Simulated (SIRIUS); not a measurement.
Crystal: GaN.

```
Ga N
1.0
     0.00000    2.13524    2.13524
     2.13524    0.00000    2.13524
     2.13524    2.13524    0.00000
Ga N
1 1
Direct
  0.00000 0.00000 0.00000
  0.50000 0.50000 0.50000
```

Measurements of this composition are mostly on another form, of space group No. 186.

- Program: SIRIUS 7.10.0
- Task: single point
- Functional: PBE
- Potentials or basis: PseudoDojo 0.4.1 PBE standard (scalar relativistic)
- Cutoff: 1152 eV
- Density cutoff: 4606 eV
- k mesh: 11 × 11 × 11
- Occupations: fermi-dirac, width 0.05 eV
- Spin: no spin polarisation

On this cell: pressure -0.2 GPa; largest force zero by symmetry; band gap on the k mesh 0.56 eV.

The same run follows on a disturbed copy (atoms moved at random, drawn with an rms of 0.05 Å):

```
Ga N
1.0
     0.00000    2.13524    2.13524
     2.13524    0.00000    2.13524
     2.13524    2.13524    0.00000
Ga N
1 1
Direct
  0.99088 0.01270 0.00046
  0.50396 0.47692 0.50619
```

Q: What does the disturbed cell give?

A: The energy moves by +3.6 meV/atom; pressure 0.7 GPa; largest force 0.164 eV/Å; band gap on the k mesh 0.58 eV.

Forces on the atoms (eV/Å):
```
Ga  -0.122  0.069 -0.086
N    0.122 -0.069  0.086
```

Stress tensor (GPa, compression positive):
```
 1.28 -0.04  0.05
-0.04  0.21 -0.03
 0.05 -0.03  0.52
```

Caveats: an odd mesh through Γ misses points on the zone boundary, where band edges often lie.

Timing: of two timed runs behind this (PBE single point; inputs of 2 atoms), the shorter took 35 s of wall time and the longer 6.3 min, on one thread of Arm Neoverse V1. The hosts were shared, so the times are rough.
